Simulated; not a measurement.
(201) slab cut from the bulk of SiO₂, P3_121 (No. 152); the slab's formula is Si6O11:

```
CELL_PARAMETERS angstrom
4.94748 0.00000 0.00000
-2.47374 6.92511 0.00000
0.00000 0.00000 26.02064
ATOMIC_POSITIONS crystal
Si 0.11214 0.69436 0.28823
O 0.72057 0.12049 0.29702
O 0.99673 0.87165 0.30083
Si 0.62468 0.30859 0.30595
O 0.43367 0.74554 0.31107
O 0.90868 0.49670 0.31488
Si 0.72638 0.92283 0.32367
O 0.41893 0.27969 0.35586
O 0.75643 0.95468 0.38541
Si 0.42074 0.31155 0.41760
O 0.02916 0.73767 0.42638
O 0.30532 0.48883 0.43020
Si 0.93328 0.92578 0.43532
O 0.74227 0.36273 0.44044
O 0.21727 0.11389 0.44425
Si 0.03497 0.54002 0.45304
O 0.72753 0.89688 0.48523
O 0.06502 0.57187 0.51477
Si 0.72933 0.92873 0.54696
O 0.33776 0.35486 0.55575
O 0.61392 0.10602 0.55956
Si 0.24187 0.54297 0.56468
O 0.05086 0.97992 0.56980
O 0.52586 0.73108 0.57362
Si 0.34357 0.15720 0.58240
O 0.03612 0.51407 0.61459
O 0.37362 0.18906 0.64414
Si 0.03793 0.54592 0.67633
O 0.64635 0.97205 0.68512
O 0.92251 0.72321 0.68893
Si 0.55046 0.16016 0.69405
O 0.35946 0.59710 0.69917
O 0.83446 0.34826 0.70298
Si 0.65216 0.77439 0.71177
```

Method: DFT PBEsol, scalar-relativistic, plane waves, PAW. Settings: cutoff 420 eV, Γ-centred mesh 6×4×1 on the computed 34-atom cell, Gaussian smearing of 0.05 eV; no spin polarisation. The cell repeats along c with a dipole correction in the vacuum.

Task: What forces act on the atoms?

Result:
```json
{"atom": "Si1", "Fx (eV/Å)": "0.103", "Fy (eV/Å)": "-0.243", "Fz (eV/Å)": "-0.664"}
{"atom": "O2", "Fx (eV/Å)": "0.201", "Fy (eV/Å)": "-0.111", "Fz (eV/Å)": "-0.085"}
{"atom": "O3", "Fx (eV/Å)": "-0.045", "Fy (eV/Å)": "0.335", "Fz (eV/Å)": "-0.042"}
{"atom": "Si4", "Fx (eV/Å)": "-0.531", "Fy (eV/Å)": "0.072", "Fz (eV/Å)": "-0.772"}
{"atom": "O5", "Fx (eV/Å)": "0.243", "Fy (eV/Å)": "0.013", "Fz (eV/Å)": "0.161"}
{"atom": "O6", "Fx (eV/Å)": "0.336", "Fy (eV/Å)": "0.003", "Fz (eV/Å)": "0.639"}
{"atom": "Si7", "Fx (eV/Å)": "-0.103", "Fy (eV/Å)": "0.095", "Fz (eV/Å)": "0.152"}
{"atom": "O8", "Fx (eV/Å)": "-0.150", "Fy (eV/Å)": "-0.176", "Fz (eV/Å)": "0.320"}
{"atom": "O9", "Fx (eV/Å)": "-0.014", "Fy (eV/Å)": "-0.010", "Fz (eV/Å)": "0.000"}
{"atom": "Si10", "Fx (eV/Å)": "-0.054", "Fy (eV/Å)": "0.035", "Fz (eV/Å)": "0.171"}
{"atom": "O11", "Fx (eV/Å)": "-0.004", "Fy (eV/Å)": "0.011", "Fz (eV/Å)": "-0.004"}
{"atom": "O12", "Fx (eV/Å)": "-0.009", "Fy (eV/Å)": "0.015", "Fz (eV/Å)": "0.014"}
{"atom": "Si13", "Fx (eV/Å)": "0.032", "Fy (eV/Å)": "0.000", "Fz (eV/Å)": "0.061"}
{"atom": "O14", "Fx (eV/Å)": "0.003", "Fy (eV/Å)": "-0.005", "Fz (eV/Å)": "0.013"}
{"atom": "O15", "Fx (eV/Å)": "-0.015", "Fy (eV/Å)": "-0.028", "Fz (eV/Å)": "0.027"}
{"atom": "Si16", "Fx (eV/Å)": "0.010", "Fy (eV/Å)": "-0.006", "Fz (eV/Å)": "-0.004"}
{"atom": "O17", "Fx (eV/Å)": "-0.004", "Fy (eV/Å)": "-0.003", "Fz (eV/Å)": "-0.006"}
{"atom": "O18", "Fx (eV/Å)": "-0.003", "Fy (eV/Å)": "0.003", "Fz (eV/Å)": "0.008"}
{"atom": "Si19", "Fx (eV/Å)": "0.010", "Fy (eV/Å)": "0.006", "Fz (eV/Å)": "0.001"}
{"atom": "O20", "Fx (eV/Å)": "-0.015", "Fy (eV/Å)": "0.028", "Fz (eV/Å)": "-0.026"}
{"atom": "O21", "Fx (eV/Å)": "0.002", "Fy (eV/Å)": "0.006", "Fz (eV/Å)": "-0.011"}
{"atom": "Si22", "Fx (eV/Å)": "0.032", "Fy (eV/Å)": "0.001", "Fz (eV/Å)": "-0.064"}
{"atom": "O23", "Fx (eV/Å)": "-0.008", "Fy (eV/Å)": "-0.015", "Fz (eV/Å)": "-0.013"}
{"atom": "O24", "Fx (eV/Å)": "-0.004", "Fy (eV/Å)": "-0.011", "Fz (eV/Å)": "0.005"}
{"atom": "Si25", "Fx (eV/Å)": "-0.055", "Fy (eV/Å)": "-0.036", "Fz (eV/Å)": "-0.175"}
{"atom": "O26", "Fx (eV/Å)": "-0.014", "Fy (eV/Å)": "0.010", "Fz (eV/Å)": "0.002"}
{"atom": "O27", "Fx (eV/Å)": "-0.150", "Fy (eV/Å)": "0.177", "Fz (eV/Å)": "-0.317"}
{"atom": "Si28", "Fx (eV/Å)": "-0.103", "Fy (eV/Å)": "-0.094", "Fz (eV/Å)": "-0.154"}
{"atom": "O29", "Fx (eV/Å)": "0.336", "Fy (eV/Å)": "-0.005", "Fz (eV/Å)": "-0.640"}
{"atom": "O30", "Fx (eV/Å)": "0.243", "Fy (eV/Å)": "-0.013", "Fz (eV/Å)": "-0.162"}
{"atom": "Si31", "Fx (eV/Å)": "-0.531", "Fy (eV/Å)": "-0.076", "Fz (eV/Å)": "0.770"}
{"atom": "O32", "Fx (eV/Å)": "-0.045", "Fy (eV/Å)": "-0.338", "Fz (eV/Å)": "0.044"}
{"atom": "O33", "Fx (eV/Å)": "0.200", "Fy (eV/Å)": "0.113", "Fz (eV/Å)": "0.087"}
{"atom": "Si34", "Fx (eV/Å)": "0.107", "Fy (eV/Å)": "0.247", "Fz (eV/Å)": "0.661"}
```

Cost: 1 run of about 2.7 core-minutes, on Intel Xeon 6975P-C (Granite Rapids) (shared hosts).